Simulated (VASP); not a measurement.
Here is a VASP 6.6.1 calculation.

Contents of INCAR:

```
PREC     = Accurate       # precision mode
ENCUT    = 600            # plane-wave cutoff, eV
EDIFF    = 1E-6           # SCF threshold, eV
ISMEAR   = 0              # smearing method
SIGMA    = 0.03           # smearing width, eV
LREAL    = False          # projectors in reciprocal space
LASPH    = True           # aspherical terms in the spheres
NELM     = 80             # most SCF steps
ALGO     = Normal         # electronic algorithm
ISIF     = 3              # what is computed and relaxed
LWAVE    = False          # write WAVECAR
LCHARG   = False          # write CHGCAR
GGA      = PS             # functional
IBRION   = 2              # ionic algorithm
NSW      = 90             # ionic steps
EDIFFG   = -0.01          # ionic threshold
KPAR     = 4
```

The input KPOINTS:

```
Automatic mesh
0
Gamma
  6 6 6
```

POSCAR

```
LiTaO3
1.0
    2.5770000000      1.4878316437      4.5943333333
   -2.5770000000      1.4878316437      4.5943333333
    0.0000000000     -2.9756632874      4.5943333333
Li Ta O
2 2 6
Direct
    0.2808000000      0.2808000000      0.2808000000
    0.7808000000      0.7808000000      0.7808000000
    0.0009000000      0.0009000000      0.0009000000
    0.5009000000      0.5009000000      0.5009000000
    0.1192700000      0.3637000000      0.7264300000
    0.7264300000      0.1192700000      0.3637000000
    0.3637000000      0.7264300000      0.1192700000
    0.2264300000      0.8637000000      0.6192700000
    0.8637000000      0.6192700000      0.2264300000
    0.6192700000      0.2264300000      0.8637000000
```

Potentials or basis: VASP PAW PBE potentials, release 64 (Li_sv, Ta_pv, O).

Command:

```bash
$ cat potpaw_PBE.64/Li_sv/POTCAR potpaw_PBE.64/Ta_pv/POTCAR potpaw_PBE.64/O/POTCAR > POTCAR
$ mpirun -np 4 vasp_std > vasp.out
```

Q: Predict the band gap on the k mesh.

A: 3.71 eV, indirect (least direct gap 3.74 eV).

Q: Estimate the space group after relaxing (to 0.05 Å).

A: R3c (No. 161).

Q: Predict the relaxed cell.

A: a = 5.467 Å, b = 5.467 Å, c = 5.467 Å, α = 56.07°, β = 56.07°, γ = 56.07°.

Q: Estimate the relaxed volume.

A: 10.50 Å³/atom.

Forces in eV/Å, atoms in the order of the input:
```
Li   0.000  0.000  0.009
Li   0.000  0.000  0.009
Ta   0.000  0.000 -0.009
Ta   0.000  0.000 -0.009
O    0.005  0.005  0.000
O   -0.007  0.002  0.000
O    0.002 -0.007  0.000
O   -0.002 -0.007  0.000
O   -0.005  0.005  0.000
O    0.007  0.002  0.000
```

Caveat: the cutoff is under 1.25 times the usual one of these potentials, so pressure, stress and relaxed cells hold a basis-set (Pulay) error; the PAW data sets were made with another functional, which shifts forces and pressure a little; spin-orbit coupling is left out, which moves the levels of the heavy elements. PBEsol gaps usually lie below the measured ones, often by a third to a half.

Cost: the PBEsol cell relaxation behind this (10 atoms in its input) took 13 min of wall time on 4 MPI ranks of Intel Xeon Platinum 8375C (Ice Lake). The host was shared with other jobs, which can slow a run.
